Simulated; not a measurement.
## TaMo: what symmetry allows forces and stress to be

```
Ta Mo
1.0
     1.60971   -2.32940    0.00000
     1.60971    2.32940    0.00000
     0.00000    0.00000    4.45999
Ta Mo
1 1
Cartesian
  1.6097 0.0000 2.2300
  0.1500 0.0000 0.0000
```

Method: DFT PBE, scalar-relativistic, plane waves, PAW.

Settings: cutoff 420 eV, Γ-centred mesh 14×14×8 on the computed 2-atom cell, Gaussian smearing of 0.10 eV; no spin polarisation.

This distorted cell has space group Amm2, with 4 operations.

Question: Without a calculation: in which directions can each atom feel a force?

Answer: A force must be left unchanged by every operation that keeps its atom in place, so it lies in the space that those operations leave fixed. Atoms that the group maps onto each other feel forces of one size.
```
atom site symmetry operations at the site equivalent to atom allowed force (Cartesian)
 Ta1            mm2                       4                   1   along (1.00, 0.00, 0.00)
 Mo2            mm2                       4                   2   along (1.00, 0.00, 0.00)
```

That leaves 2 independent force components of 6, tied by 1 condition that the forces sum to zero, so 1 remains. A relaxation in this cell that keeps the symmetry moves the atoms in these directions alone.

Question: And the stress tensor?

Answer: It must be invariant under the point group, which leaves 3 independent components: yz, xz, xy vanish.

Question: Do the computed values obey this?

Answer: Yes. Forces (eV/Å):
```
Ta1  1.147  0.000  0.000
Mo2 -1.147  0.000  0.000
```

Stress (GPa, compression positive, xx yy zz yz xz xy): 3.37 1.75 4.63 0.00 0.00 0.00. The program imposes the same operations on density, forces and stress, so this confirms the analysis and is no independent test of the calculation.

Spin–orbit coupling is left out, which can shift energies with elements as heavy as these.

Run time: the PBE single point behind this (2 atoms in its input) needed 8.4 s of wall time on one thread (processor not recorded). The program was a development build.
